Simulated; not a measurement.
Runs of the program on CuO (Tenorite). It takes space group C2/c (No. 15, monoclinic). The conventional cell has a = 4.684 Å, b = 3.423 Å, c = 5.129 Å, α = 90.00°, β = 99.54°, γ = 90.00°. Around Cu (site symmetry -1) lie 4 O at 1.95 to 1.96 Å. O (site symmetry 2) is surrounded by 4 Cu at 1.95 to 1.96 Å.

```csv
task,level,U,cell,cutoff (eV),gap on the mesh (eV),pressure (GPa),largest force (eV/Å)
density of states,PBEsol+U,Cu d U = 4 eV,as given,406,none,-0.9,0.26
density of states,PBEsol+U,Cu d U = 2 eV,as given,406,none,-1.9,0.31
density of states,PBEsol+U,Cu d U = 8 eV,as given,406,none,1.8,0.16
density of states,PBEsol,-,as given,406,none,(b),0.36
relaxation of cell and atoms,LDA,-,relaxed,-,none,0.0,-
density of states,PBEsol+U,Cu d U = 6 eV,as given,406,none,(c),(a)
```

Alike in all rows: potentials or basis all-electron LAPW, scalar-relativistic; no spin polarisation; k mesh 10 × 10 × 5; smearing fermi-dirac 0.05 eV; basis error allowed 0.002 eV/atom.

**Question.** Fill in the values left out.

**Answer.** (a) 0.21; (b) -2.7; (c) 0.4.

Caveats: the run has no spin polarisation; the density of states is complete only up to the lowest level of the last band computed (some runs); U is the effective U less J, on atomic orbitals that reach past the spheres (some runs); U without spin polarisation on a metal has little footing (some runs); semilocal functionals often make such compounds metallic where correlation or magnetic order opens a gap, which also shifts bond lengths (some runs).

A gap of «none» marks a metal or a gap under the smearing width.

Runs at the PBE level aren't shown here.

Cost: 6 timed runs behind this (inputs of 4 atoms) took 24 s to 5.1 min of wall time each (median 28 s), on 2 threads of Intel Xeon 6975P-C (Granite Rapids) or Intel Xeon at 2.7 GHz. For example: LDA cell relaxation, 5.1 min. Launch command of the longest: `dft run input.yaml --threads 2 --pin off --max-ram 6144MiB --backend cpu --events-out ev --progress --plain --runs-dir out`. The hosts were shared, and the program was a development build.
